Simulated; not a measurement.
Field gradients at the nuclei in Rb2CO3

The cell is a Materials Project structure (computed, not necessarily an observed phase), atoms as given.

Space group P2_1/c (No. 14); a = 5.8586, b = 10.0276, c = 7.4069 Å, β = 98.43°.

```
site  Wyckoff  site symmetry       x       y       z
 Rb1       4e              1  0.2624  0.2754  0.0251
 Rb5       4e              1  0.2406  0.9178  0.1887
   C       4e              1  0.2487  0.5822  0.2608
 O13       4e              1  0.0705  0.8467  0.7856
 O17       4e              1  0.4123  0.8667  0.6827
 O21       4e              1  0.2628  0.4594  0.3178
```

One atom of each set is listed.

All values are calculated (DFT, PBE, plane waves and PAW, scalar-relativistic, 420 eV cutoff, Γ-centred 4×2×3 k-points, Fermi–Dirac smearing 0.02 eV), not measured.

Conventions: |V_zz| ≥ |V_yy| ≥ |V_xx|, η = (V_xx − V_yy)/V_zz, C_Q = eQV_zz/h. ν_Q = 3|C_Q|/[2I(2I − 1)].

⁸⁵Rb: I = 5/2, Q = 276.0 mb; O-17: I = 5/2, Q = -25.58 mb. Q values from Pyykkö, Mol. Phys. 116, 1328 (2018).

| site | atoms | first shell | C_Q (MHz) | η | ν_Q (MHz) |
| --- | --- | --- | --- | --- | --- |
| Rb1 | 4 | 6 O at 2.78–3.02 Å | 20.7 | 0.90 | 3.10 |
| Rb5 | 4 | 8 O at 2.95–3.09 Å | 39.8 | 0.37 | 5.97 |
| O13 | 4 | 1 C at 1.30 Å; also 5 Rb at 2.84–3.09 Å | 7.40 | 0.95 | 1.11 |
| O17 | 4 | 1 C at 1.30 Å; also 4 Rb at 2.78–3.03 Å | 7.43 | 0.92 | 1.11 |
| O21 | 4 | 1 C at 1.30 Å; also 5 Rb at 2.81–3.03 Å | 7.36 | 0.97 | 1.10 |

C has no stable isotope with a ground-state quadrupole moment in the table, so these sites are left out.

Without spin–orbit coupling (the program notes it for Rb) the gradients can shift by some per cent, and by up to a factor of two, as the program warns. Where η is near 1 the sign of V_zz means little.

The run behind this (24 atoms in its input) took 79 s of wall time on one thread of Arm Neoverse V1. The command was `dft run input.yaml --threads 1 --pin off --max-ram 2560MiB --backend cpu --events-out ev --progress --plain --runs-dir out`. The host was shared with other jobs. The program was a development build.
